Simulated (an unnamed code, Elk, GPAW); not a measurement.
The band gap of 12 crystals: PBEsol beside LDA

Computed band gap (eV) at each level. Gaps hold for the cell as given (a database cell, not always the measured one). They are the smaller of the mesh's gap and, where one was run, the band path's. Brackets give the space group and the cell's volume in Å³ per atom. Not every cell is the stable form of its formula. Spin polarisation and spin-orbit coupling are off unless named.

- PBEsol: unnamed code (all-electron LAPW, scalar-relativistic) for CaHI, CaCl2, TiNCl, CsCaF3, HgTe, SnO2, Li3ClO, BaHCl, ZnGeAs2, BaLiF3; Elk (all-electron APW+lo) for PtS; GPAW (PAW data sets generated for this functional) for Mg2ZnO3; cutoff 800 eV for plane waves; k meshes of 112 to 343 points
- LDA: unnamed code (all-electron LAPW, scalar-relativistic) for CaHI, CaCl2, TiNCl, CsCaF3, HgTe, SnO2, Li3ClO, BaHCl, ZnGeAs2, BaLiF3; Elk (all-electron APW+lo) for PtS; GPAW (the program's PAW data sets (release 1.2.1) made for this functional) for Mg2ZnO3; cutoff 800 eV for plane waves; k meshes of 112 to 343 points

```csv
crystal,PBEsol,LDA
"PtS (P4_2/mmc, 4 atoms; 18.67)",0.38,?
"CaHI (P4/nmm, 6 atoms; 24.70)",3.22,3.12
"CaCl2 (P4_2/mnm, 6 atoms; 28.61)",5.23,5.05
"TiNCl (Pmmn, 6 atoms; 16.68)",0.56,?
CsCaF3 (Pm-3m; 18.48),6.97,6.82
"HgTe (P3_121, 6 atoms; 32.61)",0.61,0.57
"SnO2 (Pnnm, 6 atoms; 12.59)",0.72,0.67
Li3ClO (Pm-3m; 11.94),4.60,?
"BaHCl (P4/nmm, 6 atoms; 23.32)",3.11,2.99
"Mg2ZnO3 (P-3m1, 6 atoms; 9.83)",2.81,2.83
"ZnGeAs2 (I-42d, 8 atoms; 22.40)",0.27,0.13
BaLiF3 (Pm-3m; 12.69),6.58,6.56
```

Q: Estimate the LDA values left open from the trend in the other rows.

A: The rows shown shift by -0.10 eV in the median. The runs gave PtS 0.33; TiNCl 0.53; Li3ClO 4.58 eV. Over all rows, from the values as printed: LDA lies below PBEsol in 11 of 12 crystals, with a median shift of -0.05 eV (-0.18 eV for CaCl2 to +0.02 eV for Mg2ZnO3); a straight line gives LDA ≈ 0.99 × PBEsol - 0.06 eV with a scatter of 0.06 eV. No column holds spin-orbit coupling, which bears on the band edges of PtS, CaHI, HgTe, ZnGeAs2. LDA stands for any of its common fits to the electron gas. Columns can differ in potentials and cutoffs within a row, which adds scatter of its own. Where several set-ups ran one level, the entry is one near their median; a run lay far from it for PtS.

Wall-clock times: LDA band structure in the unnamed code (10 runs, 5 to 8 atoms), 2.1 s to 4.1 min each on 4 threads; PBEsol band structure in the unnamed code (10 runs, 5 to 8 atoms), 2.2 s to 4.3 min each on 4 threads. They ran on various AMD EPYC, Arm Neoverse and Intel Xeon processors. The hosts were shared, and the unnamed code was a development build.
